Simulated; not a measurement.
# Te2W: the cell at several levels of theory, part 2 of 3

Plane waves.

**3. Relaxation with r2SCAN+rVV10**

The cell of step 2 is the starting point.

Contents of input.yaml:

```yaml
crystal:
  lattice:
    - [3.4998983364, 0.0, 0.0]
    - [-1.7499491682, 3.03100087, 0.0]
    - [0.0, 0.0, 13.7428106504]
  atoms:
    - { symbol: Te, position: [0.3333333333, 0.6666666667, 0.8828370512] }
    - { symbol: Te, position: [0.6666666667, 0.3333333333, 0.1171629488] }
    - { symbol: Te, position: [0.6666666667, 0.3333333333, 0.3828370512] }
    - { symbol: Te, position: [0.3333333333, 0.6666666667, 0.6171629488] }
    - { symbol: W, position: [0.3333333333, 0.6666666667, 0.25] }
    - { symbol: W, position: [0.6666666667, 0.3333333333, 0.75] }
kpoints:
  mp_grid: { grid: [12, 12, 2] }
hamiltonian:
  xc: r2scan
  dispersion: rvv10
scf:
  occupations: { method: fermi_dirac, width: 0.02 }
relax:
  f_tol: 0.005
  cell: {}
```

Launch:

```console
$ dft run input.yaml --threads 2 --pin off --max-ram 18432MiB --backend cpu --events-out ev --progress --plain --runs-dir out
```

The log of the run:

```text
Engine: dft, x86_64-unknown-linux-gnu
Pseudopotentials: kind: paw
Pseudopotential: Te, paw, valence charge 16, recommended cutoff 500 eV (meta_gga), Te.paw
Pseudopotential: W, paw, valence charge 14, recommended cutoff 500 eV (meta_gga), W.paw
Functional definition: r2SCAN+rVV10
  parameter k0 = 0.174
  parameter k1 = 0.065
  parameter a1 = 4.9479
  exchange = r2scan_x(k0 = k0, k1 = k1, a1 = a1)
  correlation = r2scan_c + rvv10(11.95, 0.0093)
Crystal: 6 atoms, lattice volume = 145.786 Å³
Basis set: ecut = 500 eV, 3699 PW (Γ), exchange–correlation on 120×120×480 points (64 copies of the dense FFT grid, shifted against one another)
Bands: 56, of which v1, the nominal top of the filled ones, is band 46 counted from 1 (45 counted from 0)
Symmetry: 24 space group operations
Space group: P63/mmc (ITA 194), of the structure as read, at distance tolerance 5.3e-5 Å
k-points: 38 of 288
Non-local potential: Te, projectors of the file, l = 0: 2, l = 1: 2, l = 2: 2, l = 3: 2
Non-local potential: W, projectors of the file, l = 0: 3, l = 1: 2, l = 2: 2, l = 3: 1
PAW form: soft (Blöchl's): semilocal exchange-correlation on the pseudo side does not see the compensation charge
rVV10 density: all electrons in the spheres
PAW frozen core: Te, regenerated for the run's functional (the file was generated under x = pbe(κ = 0.804, μ = 0.2195149727645171), c = pbe(β = 0.06672455060314922))
PAW frozen core: W, regenerated for the run's functional (the file was generated under x = pbe(κ = 0.804, μ = 0.2195149727645171), c = pbe(β = 0.06672455060314922))
PAW one-centre angular grid: Te, 590 points (default); XC on 160 Gauss nodes
PAW one-centre angular grid: W, 590 points (default); XC on 160 Gauss nodes
Initial density: superposition of atomic densities (neutral atoms: chi_scale 0, normalization atom), corrected by the library's trained network
Initial wavefunctions: pseudopotential atomic-orbital guess
Functional: x = r2scan, c = r2scan + rvv10(b = 11.95, C = 0.0093); τ floored in thin density (d = 2e-4 eV/Å³)
SCF iter   1: F=—  HF=-48760.597170 eV  |F-HF|=—  |Δ(HF+E_count)|=         —  Δρ=5.08e-3  dr2=1.52e-2  dr2_τ=6.90e-2  ethr=1.77e-3  ⟨swp⟩=7.7  Hψ=9296  notcnv=0  defer=3
preconditioner: auto → Resta (q_TF=auto, 2.527 Å⁻¹)  ε∞=6.0  [insulator: Δε(μ)=0.831 eV  Ē_g=8.224 eV  σ=0.020 eV  W_gap=1.00  n_scr=52 (ndim 8)  ℏωp=18.5 eV  f_vac=0.013  D(μ)=0.00/eV (n_scr^D=0)  ε∞_Penn≈6.0]
SCF iter   2: F=—  HF=-48760.718378 eV  |F-HF|=—  |Δ(HF+E_count)|=   1.21e-1  Δρ=3.31e-3  dr2=9.14e-3  dr2_τ=4.41e-4  ethr=1.65e-5  ⟨swp⟩=3.0  Hψ=4683  notcnv=0  defer=110
SCF iter   3: F=—  HF=-48760.726818 eV  |F-HF|=—  |Δ(HF+E_count)|=   8.44e-3  Δρ=1.40e-3  dr2=1.69e-3  dr2_τ=3.04e-4  ethr=9.94e-6  ⟨swp⟩=2.1  Hψ=2827  notcnv=0  defer=72
automatic band count: iteration 3 solves 55 bands in place of 56: the levels show a gap, and the empty bands left out lie too high to hold charge; the band table lists the bands solved (type scf.n_extra_bands for more)
SCF iter   4: F=—  HF=-48760.728407 eV  |F-HF|=—  |Δ(HF+E_count)|=   1.59e-3  Δρ=1.68e-4  dr2=4.62e-5  dr2_τ=1.58e-5  ethr=1.83e-6  ⟨swp⟩=2.0  Hψ=3953  notcnv=0  defer=72
SCF iter   5: F=—  HF=-48760.728491 eV  |F-HF|=—  |Δ(HF+E_count)|=   8.36e-5  Δρ=6.06e-5  dr2=6.67e-6  dr2_τ=1.88e-7  ethr=5.02e-8  ⟨swp⟩=2.0  Hψ=3462  notcnv=0  defer=72
SCF iter   6: F=—  HF=-48760.728493 eV  |F-HF|=—  |Δ(HF+E_count)|=   1.84e-6  Δρ=1.61e-5  dr2=5.08e-7  dr2_τ=1.50e-8  ethr=7.25e-9  ⟨swp⟩=2.0  Hψ=2536  notcnv=0  defer=72
SCF iter   7: F=-48760.728493 eV  HF=-48760.728493 eV  |F-HF|=3.45e-9  |Δ(HF+E_count)|=   1.72e-7  Δρ=4.04e-6  dr2=3.28e-8  dr2_τ=2.07e-9  ethr=1.09e-10  ⟨swp⟩=5.1  Hψ=7101  notcnv=0
SCF 1 converged in 7 iterations: F = -48760.728493 eV  dr2 = 3.28e-8
relax step   1: F+E_penalty+E_count = -48760.72849312 eV  Δ(F+E_penalty+E_count) = +0.000e0 eV  max|allowed force component| = 3.247e-1 eV/Å  Δτ_max = 0.0000 Å  P = +1.237 GPa  Ω = 145.786 Å³  (7 SCF iters, dr2 threshold 1.00e-7 eV, accepted)
Crystal: 6 atoms, lattice volume = 163.515 Å³
Basis set: ecut = 500 eV, 4205 PW (Γ), exchange–correlation on 120×120×480 points (64 copies of the dense FFT grid, shifted against one another)
rVV10 density: all electrons in the spheres
Initial density: handed on by an earlier stage of this run
Initial wavefunctions: those handed on with the density
iter 1 solved again at ethr=2.00e-4 eV; its pass at ethr=3.10e-3 eV (dr2=1.84e-1 eV) is discarded
SCF iter   1: F=—  HF=-48757.827257 eV  |F-HF|=—  |Δ(HF+E_count)|=         —  Δρ=1.06e-2  dr2=1.86e-1  dr2_τ=1.74e0  ethr=2.00e-4  ⟨swp⟩=1.8  Hψ=10698  notcnv=0
automatic band count: iteration 1 solves 53 bands in place of 56: the levels show a gap, and the empty bands left out lie too high to hold charge; the band table lists the bands solved (type scf.n_extra_bands for more)
preconditioner: auto → Resta (q_TF=auto, 2.479 Å⁻¹)  ε∞=6.8  [insulator: Δε(μ)=0.238 eV  Ē_g=7.221 eV  σ=0.020 eV  W_gap=0.99  n_scr=52 (ndim 8)  ℏωp=17.4 eV  f_vac=0.091  D(μ)=0.01/eV (n_scr^D=0)  ε∞_Penn≈6.8]
SCF iter   2: F=—  HF=-48760.515776 eV  |F-HF|=—  |Δ(HF+E_count)|=    2.69e0  Δρ=6.25e-3  dr2=9.47e-2  dr2_τ=9.13e-3  ethr=2.00e-4  ⟨swp⟩=3.9  Hψ=4348  notcnv=0
SCF iter   3: F=—  HF=-48760.511494 eV  |F-HF|=—  |Δ(HF+E_count)|=   4.28e-3  Δρ=4.02e-3  dr2=2.62e-2  dr2_τ=3.79e-4  ethr=1.03e-4  ⟨swp⟩=2.1  Hψ=2561  notcnv=0  defer=63
SCF iter   4: F=—  HF=-48760.513676 eV  |F-HF|=—  |Δ(HF+E_count)|=   2.18e-3  Δρ=1.15e-3  dr2=3.92e-3  dr2_τ=9.86e-5  ethr=2.85e-5  ⟨swp⟩=3.8  Hψ=4330  notcnv=0  defer=63
SCF iter   5: F=—  HF=-48760.513105 eV  |F-HF|=—  |Δ(HF+E_count)|=   5.70e-4  Δρ=6.31e-4  dr2=1.28e-3  dr2_τ=2.78e-5  ethr=4.26e-6  ⟨swp⟩=2.8  Hψ=3470  notcnv=0  defer=63
SCF iter   6: F=—  HF=-48760.513020 eV  |F-HF|=—  |Δ(HF+E_count)|=   8.57e-5  Δρ=2.09e-4  dr2=9.91e-5  dr2_τ=1.09e-6  ethr=1.39e-6  ⟨swp⟩=2.1  Hψ=2504  notcnv=0  defer=63
SCF iter   7: F=—  HF=-48760.513096 eV  |F-HF|=—  |Δ(HF+E_count)|=   7.66e-5  Δρ=2.79e-5  dr2=2.15e-6  dr2_τ=9.59e-8  ethr=1.08e-7  ⟨swp⟩=2.0  Hψ=3091  notcnv=0  defer=63
SCF iter   8: F=-48760.513097 eV  HF=-48760.513097 eV  |F-HF|=2.60e-7  |Δ(HF+E_count)|=   5.96e-7  Δρ=9.95e-6  dr2=3.75e-7  dr2_τ=3.89e-9  ethr=6.52e-10  ⟨swp⟩=5.0  Hψ=7010  notcnv=0
SCF 2 converged in 8 iterations: F = -48760.513097 eV  dr2 = 3.75e-7
relax step   2: F+E_penalty+E_count = -48760.51309661 eV  Δ(F+E_penalty+E_count) = +2.154e-1 eV  max|allowed force component| = 1.201e0 eV/Å  Δτ_max = 0.1949 Å  P = +1.512 GPa  Ω = 163.515 Å³  energy of the carried Pulay correction = -4.261e-3 eV  (8 SCF iters, dr2 threshold 6.00e-7 eV, rejected (line search))
Crystal: 6 atoms, lattice volume = 152.434 Å³
Basis set: ecut = 500 eV, 3915 PW (Γ), exchange–correlation on 120×120×480 points (64 copies of the dense FFT grid, shifted against one another)
rVV10 density: all electrons in the spheres
iter 1 solved again at ethr=4.97e-5 eV; its pass at ethr=3.10e-3 eV (dr2=4.57e-2 eV) is discarded
SCF iter   1: F=—  HF=-48760.496930 eV  |F-HF|=—  |Δ(HF+E_count)|=         —  Δρ=6.26e-3  dr2=4.96e-2  dr2_τ=6.81e-1  ethr=4.97e-5  ⟨swp⟩=2.1  Hψ=10281  notcnv=0
automatic band count: iteration 1 solves 53 bands in place of 56: the levels show a gap, and the empty bands left out lie too high to hold charge; the band table lists the bands solved (type scf.n_extra_bands for more)
preconditioner: auto → Resta (q_TF=auto, 2.508 Å⁻¹)  ε∞=6.9  [insulator: Δε(μ)=0.940 eV  Ē_g=7.421 eV  σ=0.020 eV  W_gap=1.00  n_scr=52 (ndim 8)  ℏωp=18.0 eV  f_vac=0.018  D(μ)=0.00/eV (n_scr^D=0)  ε∞_Penn≈6.9]
SCF iter   2: F=—  HF=-48760.792161 eV  |F-HF|=—  |Δ(HF+E_count)|=   2.95e-1  Δρ=4.67e-3  dr2=2.95e-2  dr2_τ=5.75e-4  ethr=4.97e-5  ⟨swp⟩=3.7  Hψ=4518  notcnv=0
SCF iter   3: F=—  HF=-48760.795857 eV  |F-HF|=—  |Δ(HF+E_count)|=   3.70e-3  Δρ=1.88e-3  dr2=9.04e-3  dr2_τ=1.44e-3  ethr=3.21e-5  ⟨swp⟩=2.9  Hψ=3001  notcnv=0  defer=1
SCF iter   4: F=—  HF=-48760.796845 eV  |F-HF|=—  |Δ(HF+E_count)|=   9.88e-4  Δρ=5.72e-4  dr2=1.06e-3  dr2_τ=7.08e-5  ethr=9.82e-6  ⟨swp⟩=2.0  Hψ=2789  notcnv=0  defer=1
SCF iter   5: F=—  HF=-48760.796802 eV  |F-HF|=—  |Δ(HF+E_count)|=   4.29e-5  Δρ=3.11e-4  dr2=3.46e-4  dr2_τ=5.39e-6  ethr=1.16e-6  ⟨swp⟩=2.4  Hψ=2452  notcnv=0  defer=1
SCF iter   6: F=—  HF=-48760.796782 eV  |F-HF|=—  |Δ(HF+E_count)|=   2.03e-5  Δρ=1.37e-4  dr2=5.92e-5  dr2_τ=1.28e-6  ethr=3.76e-7  ⟨swp⟩=2.0  Hψ=2188  notcnv=0  defer=1
SCF iter   7: F=—  HF=-48760.796780 eV  |F-HF|=—  |Δ(HF+E_count)|=   2.06e-6  Δρ=3.89e-5  dr2=5.32e-6  dr2_τ=1.00e-7  ethr=6.43e-8  ⟨swp⟩=2.0  Hψ=2526  notcnv=0  defer=1
SCF iter   8: F=—  HF=-48760.796852 eV  |F-HF|=—  |Δ(HF+E_count)|=   7.25e-5  Δρ=1.21e-5  dr2=4.76e-7  dr2_τ=1.20e-8  ethr=5.79e-9  ⟨swp⟩=2.0  Hψ=2552  notcnv=0  defer=1
SCF iter   9: F=—  HF=-48760.796852 eV  |F-HF|=—  |Δ(HF+E_count)|=   2.27e-8  Δρ=3.04e-6  dr2=2.57e-8  dr2_τ=3.76e-10  ethr=5.17e-10  ⟨swp⟩=2.0  Hψ=2491  notcnv=0  defer=1
SCF iter  10: F=—  HF=-48760.796852 eV  |F-HF|=—  |Δ(HF+E_count)|=  1.96e-10  Δρ=2.42e-7  dr2=1.14e-10  dr2_τ=2.44e-12  ethr=2.80e-11  ⟨swp⟩=2.0  Hψ=2657  notcnv=0  defer=1
SCF iter  11: F=-48760.796852 eV  HF=-48760.796852 eV  |F-HF|=7.28e-12  |Δ(HF+E_count)|=  2.18e-11  Δρ=8.29e-8  dr2=9.57e-12  dr2_τ=1.30e-12  ethr=1.00e-12  ⟨swp⟩=5.2  Hψ=7664  notcnv=0
SCF 3 converged in 11 iterations: F = -48760.796852 eV  dr2 = 9.57e-12
relax step   3: F+E_penalty+E_count = -48760.79685231 eV  Δ(F+E_penalty+E_count) = -6.836e-2 eV  max|allowed force component| = 2.272e-2 eV/Å  Δτ_max = 0.0704 Å  P = +0.398 GPa  Ω = 152.434 Å³  energy of the carried Pulay correction = -1.657e-3 eV  (11 SCF iters, accepted)
Crystal: 6 atoms, lattice volume = 153.558 Å³
Basis set: ecut = 500 eV, 3939 PW (Γ), exchange–correlation on 120×120×480 points (64 copies of the dense FFT grid, shifted against one another)
rVV10 density: all electrons in the spheres
iter 1 solved again at ethr=5.37e-7 eV; its pass at ethr=3.10e-3 eV (dr2=4.94e-4 eV) is discarded
SCF iter   1: F=—  HF=-48760.792324 eV  |F-HF|=—  |Δ(HF+E_count)|=         —  Δρ=5.16e-4  dr2=5.54e-4  dr2_τ=7.01e-3  ethr=5.37e-7  ⟨swp⟩=3.0  Hψ=10867  notcnv=0
automatic band count: iteration 1 solves 53 bands in place of 56: the levels show a gap, and the empty bands left out lie too high to hold charge; the band table lists the bands solved (type scf.n_extra_bands for more)
preconditioner: auto → Resta (q_TF=auto, 2.505 Å⁻¹)  ε∞=6.9  [insulator: Δε(μ)=1.037 eV  Ē_g=7.396 eV  σ=0.020 eV  W_gap=1.00  n_scr=52 (ndim 8)  ℏωp=18.0 eV  f_vac=0.026  D(μ)=0.00/eV (n_scr^D=0)  ε∞_Penn≈6.9]
SCF iter   2: F=—  HF=-48760.798765 eV  |F-HF|=—  |Δ(HF+E_count)|=   6.44e-3  Δρ=4.44e-4  dr2=3.88e-4  dr2_τ=1.84e-5  ethr=5.37e-7  ⟨swp⟩=2.2  Hψ=4027  notcnv=0
SCF iter   3: F=—  HF=-48760.798758 eV  |F-HF|=—  |Δ(HF+E_count)|=   6.30e-6  Δρ=2.28e-4  dr2=5.25e-5  dr2_τ=8.48e-6  ethr=4.21e-7  ⟨swp⟩=2.0  Hψ=2281  notcnv=0
SCF iter   4: F=—  HF=-48760.798780 eV  |F-HF|=—  |Δ(HF+E_count)|=   2.15e-5  Δρ=6.05e-5  dr2=1.17e-5  dr2_τ=8.78e-7  ethr=5.70e-8  ⟨swp⟩=2.5  Hψ=3342  notcnv=0
SCF iter   5: F=—  HF=-48760.798781 eV  |F-HF|=—  |Δ(HF+E_count)|=   8.16e-7  Δρ=3.09e-5  dr2=4.00e-6  dr2_τ=3.62e-8  ethr=1.27e-8  ⟨swp⟩=2.0  Hψ=2193  notcnv=0
SCF iter   6: F=-48760.798780 eV  HF=-48760.798780 eV  |F-HF|=1.21e-7  |Δ(HF+E_count)|=   2.44e-7  Δρ=8.06e-6  dr2=2.12e-7  dr2_τ=3.88e-9  ethr=6.52e-10  ⟨swp⟩=3.8  Hψ=7139  notcnv=0
SCF 4 converged in 6 iterations: F = -48760.798780 eV  dr2 = 2.12e-7
relax step   4: F+E_penalty+E_count = -48760.79878021 eV  Δ(F+E_penalty+E_count) = -1.928e-3 eV  max|allowed force component| = 1.274e-2 eV/Å  Δτ_max = 0.0102 Å  P = +0.145 GPa  Ω = 153.558 Å³  energy of the carried Pulay correction = -1.930e-3 eV  (6 SCF iters, dr2 threshold 6.00e-7 eV, accepted)
Crystal: 6 atoms, lattice volume = 154.102 Å³
rVV10 density: all electrons in the spheres
iter 1 solved again at ethr=1.63e-7 eV; its pass at ethr=3.10e-3 eV (dr2=1.50e-4 eV) is discarded
SCF iter   1: F=—  HF=-48760.797688 eV  |F-HF|=—  |Δ(HF+E_count)|=         —  Δρ=2.34e-4  dr2=1.74e-4  dr2_τ=1.38e-3  ethr=1.63e-7  ⟨swp⟩=3.0  Hψ=9816  notcnv=0
automatic band count: iteration 1 solves 53 bands in place of 56: the levels show a gap, and the empty bands left out lie too high to hold charge; the band table lists the bands solved (type scf.n_extra_bands for more)
preconditioner: auto → Resta (q_TF=auto, 2.504 Å⁻¹)  ε∞=6.9  [insulator: Δε(μ)=1.039 eV  Ē_g=7.390 eV  σ=0.020 eV  W_gap=1.00  n_scr=52 (ndim 8)  ℏωp=17.9 eV  f_vac=0.027  D(μ)=0.00/eV (n_scr^D=0)  ε∞_Penn≈6.9]
SCF iter   2: F=—  HF=-48760.798923 eV  |F-HF|=—  |Δ(HF+E_count)|=   1.23e-3  Δρ=1.98e-4  dr2=8.87e-5  dr2_τ=6.76e-6  ethr=1.63e-7  ⟨swp⟩=2.1  Hψ=3733  notcnv=0
SCF iter   3: F=—  HF=-48760.798920 eV  |F-HF|=—  |Δ(HF+E_count)|=   3.65e-6  Δρ=1.15e-4  dr2=1.52e-5  dr2_τ=6.79e-7  ethr=9.64e-8  ⟨swp⟩=2.0  Hψ=2226  notcnv=0
SCF iter   4: F=—  HF=-48760.798925 eV  |F-HF|=—  |Δ(HF+E_count)|=   4.78e-6  Δρ=3.12e-5  dr2=4.48e-6  dr2_τ=2.27e-7  ethr=1.65e-8  ⟨swp⟩=2.0  Hψ=3252  notcnv=0
SCF iter   5: F=—  HF=-48760.798924 eV  |F-HF|=—  |Δ(HF+E_count)|=   2.12e-7  Δρ=1.34e-5  dr2=7.40e-7  dr2_τ=5.64e-9  ethr=4.87e-9  ⟨swp⟩=2.0  Hψ=2170  notcnv=0
SCF iter   6: F=-48760.798924 eV  HF=-48760.798924 eV  |F-HF|=2.22e-8  |Δ(HF+E_count)|=   3.84e-8  Δρ=3.58e-6  dr2=3.99e-8  dr2_τ=1.03e-9  ethr=1.64e-10  ⟨swp⟩=3.9  Hψ=7114  notcnv=0
SCF 5 converged in 6 iterations: F = -48760.798924 eV  dr2 = 3.99e-8
relax step   5: F+E_penalty+E_count = -48760.79892426 eV  Δ(F+E_penalty+E_count) = -1.441e-4 eV  max|allowed force component| = 3.310e-3 eV/Å  Δτ_max = 0.0042 Å  P = -0.020 GPa  Ω = 154.102 Å³  energy of the carried Pulay correction = -2.061e-3 eV  (6 SCF iters, dr2 threshold 1.51e-7 eV, accepted)
rVV10 density: all electrons in the spheres
Initial wavefunctions: pseudopotential atomic-orbital guess (no wavefunctions were taken with the density)
iter 1 solved again at ethr=1.13e-7 eV; its pass at ethr=3.10e-3 eV (dr2=1.04e-4 eV) is discarded
SCF iter   1: F=—  HF=-48760.801066 eV  |F-HF|=—  |Δ(HF+E_count)|=         —  Δρ=1.19e-4  dr2=1.97e-6  dr2_τ=2.14e-5  ethr=1.13e-7  ⟨swp⟩=3.9  Hψ=15001  notcnv=0
preconditioner: auto → Resta (q_TF=auto, 2.504 Å⁻¹)  ε∞=5.9  [insulator: Δε(μ)=1.038 eV  Ē_g=8.130 eV  σ=0.020 eV  W_gap=1.00  n_scr=52 (ndim 8)  ℏωp=17.9 eV  f_vac=0.027  D(μ)=0.00/eV (n_scr^D=0)  ε∞_Penn≈5.9]
SCF iter   2: F=—  HF=-48760.801204 eV  |F-HF|=—  |Δ(HF+E_count)|=   1.38e-4  Δρ=6.18e-5  dr2=5.44e-7  dr2_τ=1.41e-6  ethr=2.14e-9  ⟨swp⟩=2.0  Hψ=3710  notcnv=0
SCF iter   3: F=—  HF=-48760.801215 eV  |F-HF|=—  |Δ(HF+E_count)|=   1.05e-5  Δρ=4.22e-6  dr2=5.15e-9  dr2_τ=4.22e-9  ethr=5.91e-10  ⟨swp⟩=2.0  Hψ=3800  notcnv=0
SCF iter   4: F=—  HF=-48760.801215 eV  |F-HF|=—  |Δ(HF+E_count)|=   2.19e-8  Δρ=6.98e-7  dr2=7.06e-10  dr2_τ=1.52e-10  ethr=5.60e-12  ⟨swp⟩=2.2  Hψ=3835  notcnv=0
SCF iter   5: F=—  HF=-48760.801215 eV  |F-HF|=—  |Δ(HF+E_count)|=   1.33e-9  Δρ=3.45e-7  dr2=4.74e-10  dr2_τ=4.20e-11  ethr=1.00e-12  ⟨swp⟩=2.0  Hψ=2812  notcnv=0
SCF iter   6: F=-48760.801215 eV  HF=-48760.801215 eV  |F-HF|=1.46e-11  |Δ(HF+E_count)|=  2.91e-11  Δρ=1.04e-7  dr2=2.04e-11  dr2_τ=2.46e-12  ethr=1.00e-12  ⟨swp⟩=4.0  Hψ=7465  notcnv=0
SCF 6 converged in 6 iterations: F = -48760.801215 eV  dr2 = 2.04e-11
relax step   6: F+E_penalty+E_count = -48760.80121458 eV  Δ(F+E_penalty+E_count) = -2.290e-3 eV  max|allowed force component| = 3.357e-3 eV/Å  Δτ_max = 0.0000 Å  P = -0.012 GPa  Ω = 154.102 Å³  stress off target by 1.75e-2 GPa  SCF on the basis re-selected at this cell (its energy is not comparable with the rows above)  (6 SCF iters)
basis re-selected at this cell: Δ(F+E_penalty+E_count) = -2.290e-3 eV, ΔP = +0.008 GPa vs the last step (what re-selecting the basis moved, of the pressure what is left beyond the Pulay correction that the steps carried, after the strain that the cell walked since its last selection, with what the two solves' SCF thresholds leave and, on support functions, any second-order correction that the steps lacked; it is no measure of the basis error at this ecutwfc). This SCF's stress stands 1.75e-2 GPa from its target on what of the cell is left free (relax.cell.stress_tol is 5.00e-2 GPa) and its largest allowed force component is 3.36e-3 eV/Å (relax.f_tol is 5.00e-3 eV/Å): within both
SCF converged after 6 iterations
Free energy (F): -48760.801215 eV
Harris-Foulkes:  -48760.801215 eV  (|F-HF|=1.46e-11)
Internal energy: -48760.801215 eV  (E = F + TS)
E sigma→0 (E₀):  -48760.801215 eV
Fermi energy:    12.823440 eV
--- Per-component energies (eV) ---
  E_band       = -1325.856972
  E_kinetic    = 1626.626949
  E_local      = -7335.653654  (includes V_loc(G=0)·N_el)
  E_nonlocal   = -1235.289070
  E_hartree    = 4183.262103
  E_xc         = -945.654136
  E_vxc        = -965.481511  (∫ρ·V_xc dr)
  E_paw        = -35934.879985  (= ΣΔE_a)
  E_vpaw       = -1836.562007  (= ΣTr[D̂ρ^β])
  E_aug_tail   = 0.000013  (compensation charges beyond the density's cutoff)
  E_vtau       = 53.977914  (kinetic-family band-sum trace: ∫τ·v_τ [+ j·A + Jᵃ·Aᵃ] dr)
  E_ewald      = -9119.176958
  E_core_change = -0.036476  (= ΣΔE_core)
  E_smearing   = -0.000000  (= −TS)
  E_closure    = 0.000000  (closes the sum)
  Σ components = -48760.801215   (vs F -48760.801215, Δ=0.00e0)
--- Forces (eV/Å), atoms counted from 1 ---
  atom   1  Te     0.00000000    -0.00000000    -0.00335691
  atom   2  Te    -0.00000000     0.00000000     0.00335691
  atom   3  Te    -0.00000000     0.00000000    -0.00335691
  atom   4  Te     0.00000000    -0.00000000     0.00335691
  atom   5  W      0.00000000    -0.00000000     0.00000000
  atom   6  W      0.00000000     0.00000000    -0.00000000
  max |Σ_I F_I| component: 6.94e-18 eV/Å
--- Stress (GPa, compression-positive) ---
       -0.017494      -0.000000       0.000000
        0.000000      -0.017494       0.000000
        0.000000       0.000000      -0.000842
  P = ⅓ Tr σ = -0.0119 GPa (-0.119 kbar)
--- Relaxed structure (5 steps of the walk, 4 accepted, 1 SCFs on fresh bases) ---
  F+E_penalty+E_count = -48760.80121458 eV   max|allowed force component| = 3.357e-3 eV/Å   (the final SCF, on the basis selected at the relaxed cell)
  cell:  # Å, volume = 154.1021 Å³
    - [3.539191352476043, 2.1345466314201555e-34, 0.0]
    - [-1.7695956762380216, 3.065029620098459, 0.0]
    - [0.0, 0.0, 14.205934595884623]
  atoms:
    - { symbol: Te, position: [0.3333333333333333, 0.6666666666666666, 0.8766688850537205] }
    - { symbol: Te, position: [0.6666666666666666, 0.3333333333333333, 0.12333111494627948] }
    - { symbol: Te, position: [0.6666666666666666, 0.3333333333333333, 0.3766688850537206] }
    - { symbol: Te, position: [0.3333333333333333, 0.6666666666666666, 0.6233311149462795] }
    - { symbol: W, position: [0.3333333333333333, 0.6666666666666666, 0.25000000000000006] }
    - { symbol: W, position: [0.6666666666666666, 0.3333333333333333, 0.75] }
```

It took 78 s on 2 threads of AMD EPYC 7R13 (Zen 3), shared host; peak memory 1.2 GiB.

Ionic steps:

```tsv
step	energy change (meV/atom)	largest force (eV/Å)	pressure (GPa)	volume (Å³/atom)
1	0.0	0.3247	1.24	24.298
2*	35.9	1.2006	1.51	27.253
3	-11.4	0.0227	0.40	25.406
4	-11.7	0.0127	0.15	25.593
5	-11.7	0.0033	-0.02	25.684
6	-12.1	0.0034	-0.01	25.684
```

A star marks a trial step that the optimiser took back.

Step 6 solves the same cell on a plane-wave basis chosen anew, so the energy can jump there without a move.

The table lists every geometry solved, with passes on a fresh basis, whose energies don't compare exactly with the rows above.

```
                         before     after   change
                a (Å)     3.500     3.539  +1.12 %
                c (Å)    13.743    14.206  +3.37 %
     volume (Å³/atom)    24.298    25.684  +5.70 %
shortest distance (Å)     2.723     2.723  -0.02 %
          space group  P6_3/mmc  P6_3/mmc     same
```

(Part 2 of 3 ends here.)
